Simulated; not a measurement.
HgPt:

```
Hg Pt
1.0
     2.97100    0.00000    0.00000
     0.00000    2.97100    0.00000
     0.00000    0.00000    3.82500
Hg Pt
1 1
Direct
  0.00000 0.00000 0.00000
  0.50000 0.50000 0.50000
```

* Program: an electronic-structure code
* Task: single point
* Functional: PBE
* Potentials or basis: built-in PAW
* Cutoff: 420 eV (not typed: the program's choice for these potentials)
* k mesh: 9 × 9 × 7
* Occupations: fermi-dirac, width 0.05 eV
* Spin: no spin polarisation

On this cell: pressure 12.1 GPa; largest force under 0.003 eV/Å; band gap on the k mesh none (metal or under the smearing width).

The same run follows on a disturbed copy (atoms moved at random, drawn with an rms of 0.05 Å):

```
CELL_PARAMETERS angstrom
2.97100 0.00000 0.00000
0.00000 2.97100 0.00000
0.00000 0.00000 3.82500
ATOMIC_POSITIONS crystal
Hg 0.01310 0.99052 0.00045
Pt 0.50482 0.49035 0.52249
```

Q: What changes?

A: The energy (extrapolated to zero smearing) moves by +18.4 meV/atom; pressure 12.8 GPa; largest force 0.852 eV/Å; band gap on the k mesh none (metal or under the smearing width).

Forces in eV/Å, atoms in the order of the input:
```
Hg  -0.122 -0.002  0.843
Pt   0.122  0.002 -0.843
```

Stress tensor (GPa, compression positive):
```
12.82  0.00 -0.29
 0.00 12.86 -0.01
-0.29 -0.01 12.87
```

Of two timed runs behind this (PBE single point; inputs of 2 atoms), the shorter needed 2.3 s of wall time and the longer 14 s, on 2 threads of Intel Xeon at 2.7 GHz. Launch command: `dft run input.yaml --threads 2 --pin off --max-ram 5120MiB --backend cpu --events-out ev --progress --plain --runs-dir out`. The hosts were shared with other jobs. The program was a development build.
